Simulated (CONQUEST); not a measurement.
Write the native input for CONQUEST 1.3 that does the following.

```yaml
Task: density of states
Functional: PBE
Dispersion: D2
Potentials_or_basis: PseudoDojo NC PBE, DZP, grid cutoff 100 Ha
k_mesh: 5 × 3 × 3
Occupations: fermi-dirac, width 0.1 eV
Spin: no spin polarisation
Solver: diagonalisation
SCF_tolerance: 1e-06
```

The system is ZrSeS.

```xyz
6
Lattice="3.8475 0.0000 0.0000 0.0000 6.3968 0.0000 0.0000 0.0000 6.6640" Properties=species:S:1:pos:R:3 pbc="T T T"
Zr    0.0000    0.0800    0.0000
Zr    1.9237    0.0800    3.3320
Se    0.0000    4.8192    2.2213
Se    1.9237    4.8192    5.5533
S     0.0000    1.4976    4.4427
S     1.9237    1.4976    1.1107
```

The cell comes from a database or a generator and needn't be the stable form of this composition.

The cell isn't the ideal one: volume scaled by 1.08.

These files were run (other wordings do the same):

Conquest_input

```
IO.Title ZrSeS
IO.Coordinates coords.dat
IO.FractionalAtomicCoords T
IO.Iprint 2
IO.Iprint_init 1
General.NumberOfSpecies 3
General.PseudopotentialType hamann
General.DFT_D2 T
AtomMove.TypeOfRun static
AtomMove.FullStress T
Grid.GridCutoff 100
DM.SolutionMethod diagon
Diag.MPMesh T
Diag.GammaCentred T
Diag.MPMeshX 5
Diag.MPMeshY 3
Diag.MPMeshZ 3
Diag.kT 0.00367493
minE.SCTolerance 1e-6
SC.MaxIters 100
IO.AtomChargeOutput T
IO.writeDOS T
IO.write_proj_DOS T
IO.DumpChargeDensity T
IO.DumpTotPot T
%block ChemicalSpeciesLabel
1 91.220 Zr
2 78.960 Se
3 32.070 S
%endblock
```

coords.dat

```
    7.2706652020     0.0000000000     0.0000000000
    0.0000000000    12.0882685898     0.0000000000
    0.0000000000     0.0000000000    12.5931615359
6
  0.0000000000   0.0125095500   0.0000000000 1 T T T
  0.5000000000   0.0125095500   0.5000000000 1 T T T
  0.0000000000   0.7533784300   0.3333333330 2 T T T
  0.5000000000   0.7533784300   0.8333333330 2 T T T
  0.0000000000   0.2341120300   0.6666666670 3 T T T
  0.5000000000   0.2341120300   0.1666666670 3 T T T
```

Conquest_input (lines added for PostProcessCQ)

```
Process.Job pdos
Process.min_DOS_E -0.8050
Process.max_DOS_E 0.1950
Process.sigma_DOS 0.005
Process.n_DOS 301
Process.pDOS_l_resolved T
```

Potentials or basis: PseudoDojo NC PBE, DZP, grid cutoff 100 Ha.

Command:

```console
$ Conquest
$ PostProcessCQ   # after the lines are added to Conquest_input
```

It gave:

| Property | Result |
| --- | --- |
| Band gap on the k mesh | 0.68 eV |
| Mulliken charges | Zr +0.96; Se -0.39; S -0.57 e |

Caveat: Mulliken charges move with the basis; an odd mesh through Γ misses points on the zone boundary, where band edges often lie; the basis of atomic orbitals isn't converged, which shifts pressures, moduli and gaps.

Run time: 21 s on 1 thread of AMD EPYC 9R45 96-Core Processor (Zen 5) (shared host), peak memory 0.68 GiB.
